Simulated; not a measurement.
Si$_{2}$Mo on a mismatched substrate

Theory: DFT PBE, scalar-relativistic, plane waves, PAW. (420 eV cutoff, 12×12×6 k-mesh, Gaussian smearing of 0.10 eV, no spin polarisation)

Starting point, cell and atoms relaxed:

```xyz
6
Lattice="3.2168 0.0000 0.0000 0.0000 3.2168 0.0000 0.0000 0.0000 7.8730" Properties=species:S:1:pos:R:3 pbc="T T T"
Si    0.0000    0.0000    2.6382
Si    1.6084    1.6084    1.2983
Si    1.6084    1.6084    6.5748
Si    0.0000    0.0000    5.2348
Mo    0.0000    0.0000    0.0000
Mo    1.6084    1.6084    3.9365
```

The a-b plane is strained alike in both directions, as on a substrate, while c and the atoms relax within the symmetry that the strain leaves. Stress is positive in compression; energies are free energies at the smearing used, per atom. In a metal the modulus and the response of c depend on the k mesh and the smearing, and in simple metals such as Al they can be off by tens of per cent.

| strain (%) | c (Å) | σ in plane (GPa) | ΔE (meV/atom) |
| --- | --- | --- | --- |
| -4.5 | 8.0356 | 24.95 | 89.10 |
| -3.0 | 7.9728 | 15.82 | 38.61 |
| -1.5 | 7.9179 | 7.57 | 9.44 |
| +0.0 | 7.8730 | 0.03 | 0.00 |
| +1.5 | 7.8331 | -6.61 | 8.59 |
| +3.0 | 7.7983 | -12.39 | 33.30 |
| +4.5 | 7.7672 | -17.37 | 72.29 |

Problem. Get the biaxial modulus twice, from the stresses and from the energies of the innermost pair.

Solution. From stress: M = −Δσ/Δε = (7.57 − (-6.61)) / 0.030 = 473 GPa. Two in-plane directions each store σε/2, so the energy density is Mε²: M = (mean ΔE)/(V ε²) = 9.01 meV / (13.578 Å³ × 0.015²) × 0.16022 GPa Å³/meV = 473 GPa. The two agree.

Problem. How well does Mε², with M from the stresses, predict the outermost points?

Solution. 81.1 meV predicted against 89.1 computed at -4.5 %; 81.1 meV predicted against 72.3 computed at +4.5 %. Compression costs more than stretching, the usual sign of bonds that stiffen as they shorten.

Problem. How does c respond, and up to what thickness can a film with 1 % or 2 % misfit stay coherent on a thick substrate?

Solution. c answers with ε_c = −0.36 ε. In an isotropic solid that ratio is 2ν/(1 − ν), so ν = r/(2 + r) = 0.15. A film of thickness h stores Mε²h per area, 47.3 mJ/m² per nm at 1 %. The Matthews–Blakeslee balance for pure edge misfit dislocations, h = b/(8πf(1 + ν)) × (ln(h/b) + 1), with b taken as the in-plane vector a = 3.22 Å, solved by iteration, gives 3.9 nm at f = 1 % and 1.4 nm at 2 %. This is an isotropic estimate in which the moduli cancel; the real Burgers vector, glide system, anisotropy and slow kinetics can shift it by a factor of a few, mostly upward.

Wall time of the runs with 6 atoms in the input, where recorded: PBE single point, 14 s on one thread of Arm Neoverse V1; PBE cell relaxation (6 runs), 55 to 96 s each on one thread of Arm Neoverse V2. Launch command: `dft run input.yaml --threads 1 --pin off --max-ram 2560MiB --backend cpu --events-out ev --progress --plain --runs-dir out`. Each time covers all that its run computed. The hosts were shared, and the program was a development build.
